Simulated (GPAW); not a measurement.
Write an ASE script for GPAW 26.7.0 that does the following.

```yaml
Task: relaxation of cell and atoms
Functional: PBEsol
Dispersion: D3
Potentials_or_basis: PAW data sets generated in the run's folder for this functional
Cutoff: 800 eV
Basis: pw
k_mesh: 4 × 4 × 4
Occupations: fermi-dirac, width 0.05 eV
Spin: no spin polarisation
Maxiter: 150
Optimizer: BFGS
Fmax: 0.02 eV/Å
Max_steps: 60
Convergence: density=1e-05 forces=0.0001
```

MgO2:

```
Mg O
1.0
     4.82861    0.00000    0.00000
     0.00000    4.82861    0.00000
     0.00000    0.00000    4.82861
Mg O
4 8
Cartesian
  0.0000 0.0000 0.0000
  2.4143 0.0000 2.4143
  2.4143 2.4143 0.0000
  0.0000 2.4143 2.4143
  2.8461 4.3968 0.4318
  4.3968 0.4318 2.8461
  0.4318 2.8461 4.3968
  1.9825 1.9825 1.9825
  2.8461 2.8461 2.8461
  4.3968 1.9825 0.4318
  0.4318 4.3968 1.9825
  1.9825 0.4318 4.3968
```

The cell is a database's computed one.

These files were run (other wordings do the same):

run.py

```python
from ase import Atoms
from ase.calculators.mixing import SumCalculator
from ase.filters import FrechetCellFilter
from ase.io import write
from ase.optimize import BFGS
from dftd3.ase import DFTD3
from gpaw import GPAW, PW, setup_paths

setup_paths.insert(0, '.')

atoms = Atoms(['Mg', 'Mg', 'Mg', 'Mg', 'O', 'O', 'O', 'O', 'O', 'O', 'O', 'O'],
              cell=[[4.82861247, 0.0, 0.0],
                    [0.0, 4.82861247, 0.0],
                    [0.0, 0.0, 4.82861247]],
              scaled_positions=[[0.0, 0.0, 0.0],
                                [0.5, 0.0, 0.5],
                                [0.5, 0.5, 0.0],
                                [0.0, 0.5, 0.5],
                                [0.58942444, 0.91057556, 0.08942444],
                                [0.91057556, 0.08942444, 0.58942444],
                                [0.08942444, 0.58942444, 0.91057556],
                                [0.41057556, 0.41057556, 0.41057556],
                                [0.58942444, 0.58942444, 0.58942444],
                                [0.91057556, 0.41057556, 0.08942444],
                                [0.08942444, 0.91057556, 0.41057556],
                                [0.41057556, 0.08942444, 0.91057556]],
              pbc=True)

calc = GPAW(mode=PW(800),
            xc='PBEsol',
            kpts={'size': (4, 4, 4), 'gamma': True},
            occupations={'name': 'fermi-dirac', 'width': 0.05},
            nbands=71,
            convergence={'density': 1e-05, 'forces': 0.0001},
            maxiter=150,
            txt='gpaw.txt')
atoms.calc = SumCalculator([calc, DFTD3(method='pbesol', damping='d3zero')])
opt = BFGS(FrechetCellFilter(atoms), trajectory='relax.traj', logfile='-')
done = opt.run(fmax=0.02, steps=60)
calc.write('gs.gpw')
write('result.traj', atoms)
print('Converged:', done)
print('Cell:', atoms.cell.cellpar().round(4))
print('Volume:', round(atoms.get_volume(), 4))
print(atoms.get_scaled_positions().round(5))
```

Potentials or basis: PAW data sets generated in the run's folder for this functional, pw.

Launch:

```sh
$ gpaw-setup -f PBEsol Mg O
$ OMP_NUM_THREADS=1 python run.py
```

Results of the run:

```yaml
Relaxed_volume: 9.38 Å³/atom
Relaxed_cell: a = 4.828 Å, b = 4.828 Å, c = 4.828 Å, α = 90.00°, β = 90.00°, γ = 90.00°
Space_group_after_relaxing_to_0.05_Å: Pa-3 (No. 205)
Energy_gained_by_relaxing: 0.9 meV/atom
Ionic_steps: 3
Pressure_after_relaxing: 0.1 GPa
Largest_force_after_relaxing: 0.005 eV/Å
Band_gap_on_the_k_mesh: 4.00 eV, indirect (least direct gap 4.21 eV)
Dispersion_energy_per_atom: -0.115 eV
```

Caveat: the real-space grid changes only in steps as the cell moves.

It took 4.9 min on 1 thread of Arm Neoverse V1, with other jobs on the host, peak memory 0.45 GiB.
